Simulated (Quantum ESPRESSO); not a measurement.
# TiTeSe under changes of volume

One of the cells (26.010 Å³/atom); the others are scaled copies at fixed shape and fractional positions:

```xyz
3
Lattice="3.6851 0.0000 0.0000 -1.8426 3.1914 0.0000 0.0000 0.0000 6.6348" Properties=species:S:1:pos:R:3 pbc="T T T"
Te    1.8426    1.0638    1.6698
Se    0.0000    2.1276    5.1062
Ti    0.0000    0.0000    6.4935
```

The cell comes from a database or a generator and needn't be the stable form of this composition.

| Quantity | Value |
| --- | --- |
| Program | Quantum ESPRESSO 7.5 |
| Functional | LDA |
| Potentials or basis | GBRV 1.5 LDA |
| Cutoff | 612 eV |
| Density cutoff | 4898 eV |
| k mesh | 8 × 8 × 4 |
| Occupations | fermi-dirac, width 0.05 eV |
| Spin | no spin polarisation |

| volume (Å³/atom) | energy over the lowest point (meV/atom) | pressure (GPa) | largest force (eV/Å) |
| --- | --- | --- | --- |
| 24.449 | 0.00 | -0.4 | 0.460 |
| 24.970 | 3.67 | -1.9 | 0.238 |
| 25.490 | ? | ? | ? |
| 26.010 | 24.83 | -4.5 | 0.293 |
| 26.530 | 41.32 | -5.6 | 0.469 |
| 27.050 | 61.24 | -6.6 | 0.632 |
| 27.571 | 84.20 | -7.5 | 0.783 |

Problem. What does the run at 25.490 Å³/atom give?

Solution. Energy over the lowest point 12.13 meV/atom; pressure -3.3 GPa; largest force 0.136 eV/Å.

Worked out: A Birch-Murnaghan fit of order 3 (a polynomial in V^(-2/3)) to the other rows has its minimum at 24.35 Å³/atom, just outside them, with B0 = V·E''(V) = 79 GPa and B' = 4.4 at fixed shape and positions, which overstates the stiffness. It gives 12.12 meV/atom at 25.490 Å³/atom, against the run's 12.13, and -dE/dV = -3.3 GPa, against -3.3.

Energies are extrapolated to zero smearing.

Time and hardware: 7 timed runs behind this (LDA single point; inputs of 3 atoms) needed 29 to 30 s of wall time each (median 29 s), on 2 MPI ranks of Arm Neoverse V1. Launch command: `OMP_NUM_THREADS=1 mpirun -n 2 pw.x -nk 2 -in pw.in > pw.out`. The hosts were shared with other jobs, which can slow a run.
